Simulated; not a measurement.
A 6-atom cell of CaHBr started from a crystallographic database with hydrogen sites as listed, relaxed with r2SCAN+rVV10. The symmetry is P4/nmm (No. 129, tetragonal); a = 3.834 Å, c = 7.867 Å in the conventional setting, 19.27 Å³ an atom. Around Ca lie 4 H at 2.31 Å and 4 Br at 3.01 Å; around H lie 4 Ca at 2.31 Å; around Br lie 4 Ca at 3.01 Å.

The axes x, y and z are those of this cell:
```
CELL_PARAMETERS angstrom
3.83415 0.00000 0.00000
0.00000 3.83415 0.00000
0.00000 0.00000 7.86679
ATOMIC_POSITIONS crystal
Ca 0.00000 0.50000 0.16377
Ca 0.50000 0.00000 0.83623
H 0.00000 0.00000 0.00000
H 0.50000 0.50000 0.00000
Br 0.00000 0.50000 0.66992
Br 0.50000 0.00000 0.33008
```

Unstrained: PBE gives a direct gap of 3.898 eV at Z. With r2SCAN the gap is 4.447 eV and direct, at Z. With HSE06 the gap is 5.185 eV and direct, at Z. The lowest empty level at M lies only 28 meV higher, so the place of the conduction bottom isn't settled. Meshes: PBE 6×6×4, r2SCAN 6×6×4, HSE06 4×4×2. Strains are changes of length per length. After each strain the atoms were relaxed again with r2SCAN+rVV10 in this cell and within any symmetry left, so distortions that break it or need a larger cell weren't tested; points keep the names that they have in the unstrained zone. Calculated for a static, non-magnetic cell.

Task: Estimate what biaxial -1.14 % in x and y, z held does to the gap.

Result: PBE: the gap goes from 3.898 to 3.909 eV (+0.011 eV). r2SCAN: the gap goes from 4.447 to 4.458 eV (+0.011 eV). HSE06: the gap goes from 5.185 to 5.195 eV (+0.010 eV).

Task: Estimate what uniaxial +0.46 % along x, other directions held does to the gap.

Result: PBE: the gap goes from 3.898 to 3.895 eV (-0.003 eV). r2SCAN: the gap goes from 4.447 to 4.444 eV (-0.003 eV). HSE06: the gap goes from 5.185 to 5.183 eV (-0.002 eV).

The runs are scalar-relativistic, without spin-orbit coupling.

The meshes of the hybrids are coarse, so their gaps aren't converged to the digits shown.

Wall-clock times with 6 atoms in the input: PBE single point (3 runs), 2.1 to 3.2 s each; r2SCAN single point (3 runs), 4.5 to 6.7 s each; HSE06 single point (3 runs), 26 to 33 s each. They ran on 4 threads of Arm Neoverse V1. Launch command: `dft run input.yaml --threads 4 --pin off --max-ram 4608MiB --backend cpu --events-out ev --progress --plain --runs-dir out`. The times give a sense of scale, and aren't a controlled comparison. The hosts were shared with other jobs. The program was a development build.
